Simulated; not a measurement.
# SrSi: all-electron results

```
CELL_PARAMETERS angstrom
2.41439 -5.65952 0.00000
2.41439 5.65952 0.00000
0.00000 0.00000 4.05582
ATOMIC_POSITIONS crystal
Sr 0.36129 0.63871 0.75000
Sr 0.63871 0.36129 0.25000
Si 0.06371 0.93629 0.75000
Si 0.93629 0.06371 0.25000
```

Atom numbers follow the list: Sr1, Sr2, Si3, Si4.

The cell is the one relaxed in the Materials Project (mp-2661), not relaxed further here; entries there can be hypothetical.

All numbers are computed: DFT, r2SCAN, all-electron LAPW, scalar-relativistic; DFT, r2SCAN, PAW with the program's default frozen-core files, scalar-relativistic.

For LAPW: a Γ-centred 8×8×8 k mesh, Fermi–Dirac smearing of 0.03 eV, basis error target 1 meV/atom, no spin polarisation. PAW takes a cutoff of 500 eV at this cell (files made with PBE, cores remade for this functional). The runs share mesh, smearing and spin set-up. Values come from LAPW unless marked.

- Pressure at this cell: -0.08 GPa
- Volume per atom: 187.0 bohr³

Question: Largest force: what does the calculation give?

Answer: 0.029 eV/Å on Sr1.

Question: Predict this quantity. Density of states at the Fermi level (0.2 eV bin).

Answer: 0.91 states/eV per cell.

Question: Give the computed value. Band gap.

Answer: none: bands cross the Fermi level, a metal.

Question: Predict this quantity. Bader charges (from the PAW run).

Answer: Sr1 +1.29, Si3 -1.29 e.

Question: Predict this quantity. Löwdin charges (with 0.69 e of the cell spilling out of the atomic basis, so their sizes and signs hang on that basis).

Answer: Sr1 1.52, Si3 -1.18 e.

Of two timed runs behind this (inputs of 4 atoms), the shorter took 65 s of wall time and the longer 79 s, on one thread (processor not recorded). The program was a development build.
